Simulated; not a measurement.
Crystal: SrGaSiH.

```
CELL_PARAMETERS angstrom
4.18810 0.00000 0.00000
-2.09405 3.62700 0.00000
0.00000 0.00000 5.00250
ATOMIC_POSITIONS crystal
Sr 0.00000 0.00000 0.00000
Ga 0.66667 0.33333 0.54940
Si 0.33333 0.66667 0.44440
H 0.66667 0.33333 0.90310
```

* Program: an electronic-structure code
* Task: single point
* Functional: PBE
* Potentials or basis: built-in PAW
* Cutoff: 420 eV (not typed: the program's choice for these potentials)
* k mesh: 7 × 7 × 6
* Occupations: fermi-dirac, width 0.05 eV
* Spin: no spin polarisation

On this cell: pressure 0.0 GPa; largest force 0.009 eV/Å; band gap on the k mesh 0.54 eV, indirect (least direct gap 1.13 eV).

The same run follows on a disturbed copy (atoms moved at random, drawn with an rms of 0.05 Å):

```
Sr Ga Si H
1.0
     4.18810    0.00000    0.00000
    -2.09405    3.62700    0.00000
     0.00000    0.00000    5.00250
Sr Ga Si H
1 1 1 1
Direct
  0.01332 0.00059 0.00249
  0.65937 0.32147 0.55168
  0.33700 0.67547 0.44491
  0.66531 0.33003 0.90052
```

**Question.** What changes?

**Answer.** The energy moves by +7.9 meV/atom; pressure 0.3 GPa; largest force 0.672 eV/Å; band gap on the k mesh 0.44 eV, indirect (least direct gap 1.11 eV).

Forces in eV/Å, atoms in the order of the input:
```
Sr  -0.198 -0.051 -0.014
Ga   0.090  0.661 -0.080
Si   0.036 -0.664 -0.008
H    0.073  0.054  0.102
```

Stress tensor (GPa, compression positive):
```
-0.18  0.25 -0.03
 0.25  0.78  0.44
-0.03  0.44  0.20
```

Caveats: odd divisions of the mesh miss points on the zone boundary, where band edges often lie, so the gap on the mesh can be too wide.

A k mesh can miss the band edges.

Cost: of two timed runs behind this (PBE single point; inputs of 4 atoms), the shorter took 3.9 s of wall time and the longer 11 s, on 2 threads of Arm Neoverse V1. Launch command: `dft run input.yaml --threads 2 --pin off --max-ram 5120MiB --backend cpu --events-out ev --progress --plain --runs-dir out`. The hosts were shared, so the times are rough. The program was a development build.
